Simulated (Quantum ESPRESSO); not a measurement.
# TiAu (P-6m2) in Quantum ESPRESSO: settings compared, part 2 of 2

Quantum ESPRESSO 7.5. Earlier steps stand in the parts before.

## Step 3: Single point, PBE, 16.88 Å³/atom

The input, pw.in:

```
&CONTROL
  calculation = 'scf'
  prefix = 'pwscf'
  outdir = './tmp'
  pseudo_dir = './pseudo'
  tprnfor = .true.
  tstress = .true.
  disk_io = 'nowf'
/
&SYSTEM
  ibrav = 0
  nat = 2
  ntyp = 2
  ecutwfc = 60
  ecutrho = 440
  nbnd = 23
  occupations = 'smearing'
  smearing = 'fd'
  degauss = 0.00367493
/
&ELECTRONS
  conv_thr = 4d-10
  electron_maxstep = 120
  mixing_beta = 0.5
/
ATOMIC_SPECIES
Au   196.9666 Au_ONCV_PBE-1.0.oncvpsp.upf
Ti    47.8670 ti_pbe_v1.4.uspp.F.UPF
CELL_PARAMETERS angstrom
   2.9461131967    0.0000000000    0.0000000000
  -1.4730565984    2.5514088708    0.0000000000
   0.0000000000    0.0000000000    4.4924696713
ATOMIC_POSITIONS crystal
Au     0.3333333333    0.6666666667    0.5000000000
Ti     0.0000000000    0.0000000000    0.0000000000
K_POINTS automatic
10 10 6 0 0 0
```

Potentials or basis: SSSP 1.3 efficiency PBE.

Command:

```sh
$ OMP_NUM_THREADS=1 pw.x -in pw.in > pw.out
```

It converged, with:

```
Free energy            : -5359.9209 eV
Pressure               : 4.1 GPa
Band gap on the k mesh : none (metal or under the smearing width)
```

## Step 4: Single point, PBE, 17.24 Å³/atom

Changes to pw.in since step 3:

```diff
@@ -29,5 +29,5 @@
 CELL_PARAMETERS angstrom
-   2.9461131967    0.0000000000    0.0000000000
-  -1.4730565984    2.5514088708    0.0000000000
-   0.0000000000    0.0000000000    4.4924696713
+   2.9664318609    0.0000000000    0.0000000000
+  -1.4832159304    2.5690053501    0.0000000000
+   0.0000000000    0.0000000000    4.5234531999
 ATOMIC_POSITIONS crystal
```

Command:

```sh
$ OMP_NUM_THREADS=1 pw.x -in pw.in > pw.out
```

Hardware: 1 thread of Intel Xeon 6975P-C (Granite Rapids), shared host.

The run converged. Its results:

```yaml
Free_energy: -5359.9323 eV
Pressure: 1.1 GPa
Band_gap_on_the_k_mesh: none (metal or under the smearing width)
```

## Step 5: Single point, PBE, 17.59 Å³/atom

Changes to pw.in since step 4:

```diff
@@ -29,5 +29,5 @@
 CELL_PARAMETERS angstrom
-   2.9664318609    0.0000000000    0.0000000000
-  -1.4832159304    2.5690053501    0.0000000000
-   0.0000000000    0.0000000000    4.5234531999
+   2.9864759274    0.0000000000    0.0000000000
+  -1.4932379637    2.5863640209    0.0000000000
+   0.0000000000    0.0000000000    4.5540180000
 ATOMIC_POSITIONS crystal
```

Command:

```sh
$ OMP_NUM_THREADS=1 pw.x -in pw.in > pw.out
```

It converged, with:

```yaml
Free_energy: -5359.9315 eV
Pressure: -1.5 GPa
Band_gap_on_the_k_mesh: none (metal or under the smearing width)
```

## Step 6: Single point, PBE, 17.94 Å³/atom

Changes to pw.in since step 5:

```diff
@@ -29,5 +29,5 @@
 CELL_PARAMETERS angstrom
-   2.9864759274    0.0000000000    0.0000000000
-  -1.4932379637    2.5863640209    0.0000000000
-   0.0000000000    0.0000000000    4.5540180000
+   3.0062544901    0.0000000000    0.0000000000
+  -1.5031272450    2.6034927586    0.0000000000
+   0.0000000000    0.0000000000    4.5841779385
 ATOMIC_POSITIONS crystal
```

Potentials or basis: SSSP 1.3 efficiency PBE.

Command:

```sh
$ OMP_NUM_THREADS=1 pw.x -in pw.in > pw.out
```

The run converged. Its results:

```
Free energy            : -5359.9198 eV
Pressure               : -3.8 GPa
Band gap on the k mesh : none (metal or under the smearing width)
```

## Step 7: Single point, PBE, 18.29 Å³/atom

Changes to pw.in since step 6:

```diff
@@ -29,5 +29,5 @@
 CELL_PARAMETERS angstrom
-   3.0062544901    0.0000000000    0.0000000000
-  -1.5031272450    2.6034927586    0.0000000000
-   0.0000000000    0.0000000000    4.5841779385
+   3.0257761701    0.0000000000    0.0000000000
+  -1.5128880851    2.6203990295    0.0000000000
+   0.0000000000    0.0000000000    4.6139461619
 ATOMIC_POSITIONS crystal
```

Command:

```sh
$ OMP_NUM_THREADS=1 pw.x -in pw.in > pw.out
```

Hardware: 1 thread of Intel Xeon 6975P-C (Granite Rapids), shared host.

Results (log left out):

```
Free energy            : -5359.8985 eV
Pressure               : -5.9 GPa
Band gap on the k mesh : none (metal or under the smearing width)
```

## Step 8: Single point, PBE, 18.64 Å³/atom

Changes to pw.in since step 7:

```diff
@@ -29,5 +29,5 @@
 CELL_PARAMETERS angstrom
-   3.0257761701    0.0000000000    0.0000000000
-  -1.5128880851    2.6203990295    0.0000000000
-   0.0000000000    0.0000000000    4.6139461619
+   3.0450491494    0.0000000000    0.0000000000
+  -1.5225245747    2.6370899192    0.0000000000
+   0.0000000000    0.0000000000    4.6433351463
 ATOMIC_POSITIONS crystal
```

Command:

```sh
$ OMP_NUM_THREADS=1 pw.x -in pw.in > pw.out
```

The run converged. Its results:

```yaml
Free_energy: -5359.8687 eV
Pressure: -7.7 GPa
Band_gap_on_the_k_mesh: none (metal or under the smearing width)
```

## Step 9: Equation of state, PBE

Potentials or basis: SSSP 1.3 efficiency PBE.

This step only gathers the single runs of the series.

Results:

```yaml
Equilibrium_volume: 17.38 Å³/atom
Bulk_modulus_at_fixed_shape_and_positions: 131 GPa
Pressure_derivative_of_the_bulk_modulus: 4.9
```

Energy against volume, from the lowest point:
```csv
volume (Å³/atom),energy (meV/atom)
16.533,18.30
16.884,5.70
17.236,0.00
17.588,0.42
17.940,6.26
18.291,16.90
18.643,31.82
```

Caveat: the cell was scaled at fixed shape and fractional positions, which overstates the stiffness of a crystal with free parameters, most of all of layers and chains. The run has no spin-orbit coupling, so splittings on Au are missing.

## Step 10: Single point, PBEsol, 16.53 Å³/atom

The input, pw.in:

```
&CONTROL
  calculation = 'scf'
  prefix = 'pwscf'
  outdir = './tmp'
  pseudo_dir = './pseudo'
  tprnfor = .true.
  tstress = .true.
  disk_io = 'nowf'
/
&SYSTEM
  ibrav = 0
  nat = 2
  ntyp = 2
  ecutwfc = 45
  ecutrho = 360
  nbnd = 18
  occupations = 'smearing'
  smearing = 'fd'
  degauss = 0.00367493
/
&ELECTRONS
  conv_thr = 4d-10
  electron_maxstep = 120
  mixing_beta = 0.5
/
ATOMIC_SPECIES
Au   196.9666 au_pbesol_v1.uspp.F.UPF
Ti    47.8670 ti_pbesol_v1.4.uspp.F.UPF
CELL_PARAMETERS angstrom
   2.9255103325    0.0000000000    0.0000000000
  -1.4627551662    2.5335662670    0.0000000000
   0.0000000000    0.0000000000    4.4610527716
ATOMIC_POSITIONS crystal
Au     0.3333333333    0.6666666667    0.5000000000
Ti     0.0000000000    0.0000000000    0.0000000000
K_POINTS automatic
10 10 6 0 0 0
```

Potentials or basis: GBRV 1.5 PBEsol.

Command:

```sh
$ OMP_NUM_THREADS=1 mpirun -n 2 pw.x -nk 2 -in pw.in > pw.out
```

Hardware: 2 MPI ranks of Arm Neoverse V2, shared host.

The run converged. Its results:

```
Free energy            : -3182.6724 eV
Pressure               : 0.7 GPa
Band gap on the k mesh : none (metal or under the smearing width)
```

## Step 11: Single point, PBEsol, 16.88 Å³/atom

Changes to pw.in since step 10:

```diff
@@ -29,5 +29,5 @@
 CELL_PARAMETERS angstrom
-   2.9255103325    0.0000000000    0.0000000000
-  -1.4627551662    2.5335662670    0.0000000000
-   0.0000000000    0.0000000000    4.4610527716
+   2.9461131967    0.0000000000    0.0000000000
+  -1.4730565984    2.5514088708    0.0000000000
+   0.0000000000    0.0000000000    4.4924696713
 ATOMIC_POSITIONS crystal
```

Command:

```sh
$ OMP_NUM_THREADS=1 mpirun -n 2 pw.x -nk 2 -in pw.in > pw.out
```

The run converged. Its results:

| Quantity | Value |
| --- | --- |
| Free energy | -3182.6688 eV |
| Pressure | -2.4 GPa |
| Band gap on the k mesh | none (metal or under the smearing width) |

## Step 12: Single point, PBEsol, 17.24 Å³/atom

Changes to pw.in since step 11:

```diff
@@ -29,5 +29,5 @@
 CELL_PARAMETERS angstrom
-   2.9461131967    0.0000000000    0.0000000000
-  -1.4730565984    2.5514088708    0.0000000000
-   0.0000000000    0.0000000000    4.4924696713
+   2.9664318609    0.0000000000    0.0000000000
+  -1.4832159304    2.5690053501    0.0000000000
+   0.0000000000    0.0000000000    4.5234531999
 ATOMIC_POSITIONS crystal
```

Potentials or basis: GBRV 1.5 PBEsol.

Command:

```sh
$ OMP_NUM_THREADS=1 mpirun -n 2 pw.x -nk 2 -in pw.in > pw.out
```

The run converged. Its results:

| Quantity | Value |
| --- | --- |
| Free energy | -3182.6524 eV |
| Pressure | -5.1 GPa |
| Band gap on the k mesh | none (metal or under the smearing width) |

## Step 13: Single point, PBEsol, 17.59 Å³/atom

Changes to pw.in since step 12:

```diff
@@ -29,5 +29,5 @@
 CELL_PARAMETERS angstrom
-   2.9664318609    0.0000000000    0.0000000000
-  -1.4832159304    2.5690053501    0.0000000000
-   0.0000000000    0.0000000000    4.5234531999
+   2.9864759274    0.0000000000    0.0000000000
+  -1.4932379637    2.5863640209    0.0000000000
+   0.0000000000    0.0000000000    4.5540180000
 ATOMIC_POSITIONS crystal
```

Command:

```sh
$ OMP_NUM_THREADS=1 mpirun -n 2 pw.x -nk 2 -in pw.in > pw.out
```

Hardware: 2 MPI ranks of Arm Neoverse V2, shared host.

It converged, with:

- Free energy: -3182.6248 eV
- Pressure: -7.5 GPa
- Band gap on the k mesh: none (metal or under the smearing width)

## Step 14: Single point, PBEsol, 17.94 Å³/atom

Changes to pw.in since step 13:

```diff
@@ -29,5 +29,5 @@
 CELL_PARAMETERS angstrom
-   2.9864759274    0.0000000000    0.0000000000
-  -1.4932379637    2.5863640209    0.0000000000
-   0.0000000000    0.0000000000    4.5540180000
+   3.0062544901    0.0000000000    0.0000000000
+  -1.5031272450    2.6034927586    0.0000000000
+   0.0000000000    0.0000000000    4.5841779385
 ATOMIC_POSITIONS crystal
```

Command:

```sh
$ OMP_NUM_THREADS=1 mpirun -n 2 pw.x -nk 2 -in pw.in > pw.out
```

It converged, with:

- Free energy: -3182.5873 eV
- Pressure: -9.6 GPa
- Band gap on the k mesh: none (metal or under the smearing width)

## Step 15: Single point, PBEsol, 18.29 Å³/atom

Changes to pw.in since step 14:

```diff
@@ -29,5 +29,5 @@
 CELL_PARAMETERS angstrom
-   3.0062544901    0.0000000000    0.0000000000
-  -1.5031272450    2.6034927586    0.0000000000
-   0.0000000000    0.0000000000    4.5841779385
+   3.0257761701    0.0000000000    0.0000000000
+  -1.5128880851    2.6203990295    0.0000000000
+   0.0000000000    0.0000000000    4.6139461619
 ATOMIC_POSITIONS crystal
```

Potentials or basis: GBRV 1.5 PBEsol.

Command:

```sh
$ OMP_NUM_THREADS=1 mpirun -n 2 pw.x -nk 2 -in pw.in > pw.out
```

Results (log left out):

```yaml
Free_energy: -3182.5412 eV
Pressure: -11.5 GPa
Band_gap_on_the_k_mesh: none (metal or under the smearing width)
```

## Step 16: Single point, PBEsol, 18.64 Å³/atom

Changes to pw.in since step 15:

```diff
@@ -29,5 +29,5 @@
 CELL_PARAMETERS angstrom
-   3.0257761701    0.0000000000    0.0000000000
-  -1.5128880851    2.6203990295    0.0000000000
-   0.0000000000    0.0000000000    4.6139461619
+   3.0450491494    0.0000000000    0.0000000000
+  -1.5225245747    2.6370899192    0.0000000000
+   0.0000000000    0.0000000000    4.6433351463
 ATOMIC_POSITIONS crystal
```

Command:

```sh
$ OMP_NUM_THREADS=1 mpirun -n 2 pw.x -nk 2 -in pw.in > pw.out
```

The run converged. Its results:

```
Free energy            : -3182.4874 eV
Pressure               : -13.1 GPa
Band gap on the k mesh : none (metal or under the smearing width)
```

## Step 17: Equation of state, PBEsol

Potentials or basis: GBRV 1.5 PBEsol.

No new run: the results of the series are fitted here.

Results:

```yaml
Equilibrium_volume: 16.61 Å³/atom
Bulk_modulus_at_fixed_shape_and_positions: 151 GPa
Pressure_derivative_of_the_bulk_modulus: 5.0
```

Energy against volume, from the lowest point:
| volume (Å³/atom) | energy (meV/atom) |
| --- | --- |
| 16.533 | 0.00 |
| 16.884 | 1.85 |
| 17.236 | 10.04 |
| 17.588 | 23.84 |
| 17.940 | 42.57 |
| 18.291 | 65.64 |
| 18.643 | 92.53 |

Caveat: the cell was scaled at fixed shape and fractional positions, which overstates the stiffness of a crystal with free parameters, most of all of layers and chains. The run has no spin-orbit coupling, so splittings on Au are missing.
